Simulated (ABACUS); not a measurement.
## ZrTiN2 under changes of volume

One of the cells (11.124 Å³/atom); the others are scaled copies at fixed shape and fractional positions:

```xyz
4
Lattice="3.1587 0.0000 0.0000 0.0000 3.1587 0.0000 0.0000 0.0000 4.4597" Properties=species:S:1:pos:R:3 pbc="T T T"
Zr    0.0000    0.0000    0.0000
Ti    1.5794    1.5794    2.2298
N     1.5794    1.5794    0.0000
N     0.0000    0.0000    2.2298
```

The cell comes from a database or a generator and needn't be the stable form of this composition.

| Property | Result |
| --- | --- |
| Program | ABACUS 3.10.1 |
| Functional | PBE |
| Potentials or basis | PseudoDojo NC SR 0.4.1 PBE standard |
| Cutoff | 1143 eV |
| Density cutoff | 4572 eV |
| Basis | plane waves |
| k mesh | 8 × 8 × 6 |
| Occupations | fermi-dirac, width 0.05 eV |
| Spin | no spin polarisation |

| volume (Å³/atom) | energy over the lowest point (meV/atom) | pressure (GPa) |
| --- | --- | --- |
| 10.457 | 23.78 | 14.8 |
| 10.679 | 7.73 | 8.5 |
| 10.902 | ? | ? |
| 11.124 | 0.00 | -2.5 |
| 11.347 | 6.72 | -7.1 |
| 11.569 | 19.54 | -11.3 |
| 11.792 | 37.86 | -15.0 |

Q: What does the run at 10.902 Å³/atom give?

A: Energy over the lowest point 0.08 meV/atom; pressure 2.7 GPa.

Worked out: A Birch-Murnaghan fit of order 3 (a polynomial in V^(-2/3)) to the other rows has its minimum at 11.01 Å³/atom with B0 = V·E''(V) = 255 GPa and B' = 4.4 at fixed shape and positions, which overstates the stiffness. It gives 0.07 meV/atom at 10.902 Å³/atom, against the run's 0.08, and -dE/dV = 2.7 GPa, against 2.7.

Energies are extrapolated to zero smearing.

Caveats: there are fewer bands than atomic start orbitals, so a level may be missed at k points of high symmetry.

Cost: 7 timed runs behind this (PBE equation of state; inputs of 4 atoms) needed 22 to 25 s of wall time each (median 23 s), on 4 MPI ranks of AMD EPYC 7R13 (Zen 3). Launch command: `OMP_NUM_THREADS=1 mpirun -np 4 abacus > log`. The hosts were shared with other jobs.
